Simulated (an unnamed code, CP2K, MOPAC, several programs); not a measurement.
Energy against volume for a 12-atom cell of CsCu2I3 started from a crystallographic database, at fixed shape and fractional coordinates, computed by several methods (PBE and r2SCAN, where shown, with plane waves in the unnamed code); the cell shown is that of r2SCAN. With free coordinates or axes held, a curve is too stiff, and on another method's shape its minimum isn't the method's own volume. It is orthorhombic, Cmcm (No. 63); a = 10.112 Å, b = 13.438 Å, c = 6.320 Å in the conventional setting, 35.78 Å³ an atom. Around Cs lie 10 I at 3.95–4.34 Å; around Cu lie 1 Cu at 2.60 Å and 4 I at 2.64–2.65 Å; around I lie 4 Cu at 2.65 Å and 2 Cs at 4.24 Å; around I lie 2 Cu at 2.64 Å and 4 Cs at 3.95–4.34 Å. No spin polarisation and no zero-point or thermal motion. Energies count from each curve's lowest point; fits are third-order Birch-Murnaghan.

```cif
data_structure
_symmetry_space_group_name_H-M 'P 1'
_symmetry_Int_Tables_number 1
_cell_length_a 8.4086
_cell_length_b 8.4086
_cell_length_c 6.3205
_cell_angle_alpha 90.000
_cell_angle_beta 90.000
_cell_angle_gamma 106.076
_cell_volume 429.41
loop_
_atom_site_label
_atom_site_type_symbol
_atom_site_fract_x
_atom_site_fract_y
_atom_site_fract_z
_atom_site_occupancy
Cs1 Cs 0.33638 0.66362 0.25000 1
Cs2 Cs 0.66362 0.33638 0.75000 1
Cu1 Cu 0.87146 0.87146 0.00000 1
Cu2 Cu 0.12854 0.12854 0.50000 1
Cu3 Cu 0.12854 0.12854 0.00000 1
Cu4 Cu 0.87146 0.87146 0.50000 1
I1 I 0.87438 0.12562 0.25000 1
I2 I 0.12562 0.87438 0.75000 1
I3 I 0.83603 0.61229 0.25000 1
I4 I 0.16397 0.38771 0.75000 1
I5 I 0.61229 0.83603 0.75000 1
I6 I 0.38771 0.16397 0.25000 1
```

r2SCAN, on the shape of its own relaxed cell:
```
V (Å³/atom)  E (meV/atom)
     33.637         12.39
     34.711          2.88
     35.784          0.00
     36.858          2.64
     37.931          9.86
```
V₀ = 35.78 Å³ an atom and B₀ = 27 GPa.

Task: PBE, on the shape of its own relaxed cell, gives
```
V (Å³/atom)  E (meV/atom)
     35.214         11.22
     36.338          2.62
     37.462          0.00
     38.586          2.34
     39.710          8.81
```
What equilibrium volume and bulk modulus follow?

Result: V₀ = 37.46 Å³ an atom and B₀ = 24 GPa.

PBE/SZV (CP2K), on the shape of the cell shown:
```csv
V (Å³/atom),E (meV/atom)
31.490,301.18
33.637,167.18
35.784,80.20
37.931,27.52
40.078,0.00
```
The lowest point is an end point, so the minimum isn't bracketed.

PM7 (MOPAC), on the shape of the cell shown, as a cluster of 48 atoms at the zone centre:
```
V (Å³/atom)  E (meV/atom)
     31.490        350.66
     33.637        168.12
     35.784         63.42
     37.931         12.92
     40.078          0.00
```
The lowest point is an end point, so the minimum isn't bracketed.

light PBE (260 eV, its own mesh), on the shape of the cell shown:
```
V (Å³/atom)  E (meV/atom)
     32.922         52.72
     34.353         34.76
     35.784          7.54
     37.216          6.22
     38.647          0.00
     40.078          8.22
```
The points scatter about a smooth fit, as a low cutoff and a light mesh can make them, so no fit is quoted.

Wall time of the runs, where recorded: PBE single point in the unnamed code (11 runs, 12 atoms), 4.9 to 39 s each on 2 threads; r2SCAN single point in the unnamed code (5 runs, 12 atoms), 68 to 72 s each on 2 threads. They ran on Arm Neoverse V1. The hosts were shared, and the unnamed code was a development build.
